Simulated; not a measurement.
Set up this calculation, as the native input.

```yaml
Task: Born charges and dielectric tensor
Functional: PBE
Potentials_or_basis: built-in PAW
Cutoff: "420 eV (not typed: the program's choice for these potentials)"
k_mesh: 6 × 6 × 4
Occupations: fixed
Spin: no spin polarisation
```

PbClF (Matlockite):

```
Pb Cl F
1.0
     4.10600    0.00000    0.00000
     0.00000    4.10600    0.00000
     0.00000    0.00000    7.23000
Pb Cl F
2 2 2
Direct
  0.50000 0.00000 0.80000
  0.00000 0.50000 0.20000
  0.50000 0.00000 0.35000
  0.00000 0.50000 0.65000
  0.50000 0.50000 0.00000
  0.00000 0.00000 0.00000
```

The input as run:

input.yaml

```yaml
crystal:
  lattice:
    - [4.106, 0.0, 0.0]
    - [0.0, 4.106, 0.0]
    - [0.0, 0.0, 7.23]
  atoms:
    - { symbol: Pb, position: [0.5, 0.0, 0.8] }
    - { symbol: Pb, position: [0.0, 0.5, 0.2] }
    - { symbol: Cl, position: [0.5, 0.0, 0.35] }
    - { symbol: Cl, position: [0.0, 0.5, 0.65] }
    - { symbol: F, position: [0.5, 0.5, 0.0] }
    - { symbol: F, position: [0.0, 0.0, 0.0] }
hamiltonian:
  xc: pbe
  pseudopotentials: { kind: paw }
kpoints:
  mp_grid: { grid: [6, 6, 4] }
scf:
  occupations: { method: fixed }
output:
  eigenvalues: true
dielectric:
  method: response
```

Potentials or basis: built-in PAW.

The run is started by

```console
$ dft run input.yaml --threads 2 --pin off --max-ram 5632MiB --backend cpu --events-out ev --progress --plain --runs-dir out
```

It gave:

```json
{"Band gap on the k mesh": "3.37 eV, direct", "Electronic dielectric tensor (diagonal)": "4.77, 4.77, 4.20", "Born charges (mean of the diagonal)": "Pb +3.60; Cl -1.76; F -1.85 e"}
```

Caveat: spin-orbit coupling is left out, which as a rule narrows the gap of such compounds by several tenths of an eV.

It took 3.2 min on 2 threads of Intel(R) Xeon(R) Processor @ 2.50GHz (Skylake/Cascade Lake) (shared host), peak memory 1.2 GiB.
